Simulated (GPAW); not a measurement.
The system is Pd.

```
Pd
1.0
    -1.57228    1.57228    1.57228
     1.57228   -1.57228    1.57228
     1.57228    1.57228   -1.57228
Pd
1
Direct
  0.00000 0.00000 0.00000
```

This isn't the form of Pd at room conditions, which is fcc.

- Program: GPAW 26.7.0
- Task: relaxation of cell and atoms
- Functional: PBEsol
- Dispersion: D3
- Potentials or basis: PAW data sets generated in the run's folder for this functional
- Cutoff: 600 eV
- Basis: pw
- k mesh: 12 × 12 × 12
- Occupations: fermi-dirac, width 0.05 eV
- Spin: no spin polarisation

At the start: pressure -14.3 GPa; volume 15.55 Å³/atom.

**Question.** Where does the relaxation end?

**Answer.** Over 4 steps the energy falls by 63.2 meV/atom and the volume is 14.28 Å³/atom (-8.2 %); space group Im-3m (No. 229, to 0.05 Å).

The path:
```csv
step,energy change (eV),largest force (eV/Å),pressure (GPa),volume (Å³)
1,0.0000,0.0000,-14.26,15.55
2,-0.0566,0.0000,-5.17,14.65
3,-0.0631,0.0000,0.97,14.21
4,-0.0632,0.0000,-0.05,14.28
```

Final structure:
```
Pd
1.0
    -1.52817    1.52817    1.52817
     1.52817   -1.52817    1.52817
     1.52817    1.52817   -1.52817
Pd
1
Direct
  0.00000 0.00000 0.00000
```

Caveat: the real-space grid changes only in steps as the cell moves; pairwise dispersion overbinds metals, which lowers pressure and volume.

Cost: the PBEsol+D3 cell relaxation behind this took 28 s of wall time on one thread of Intel Xeon 6975P-C (Granite Rapids). The host was shared with other jobs.
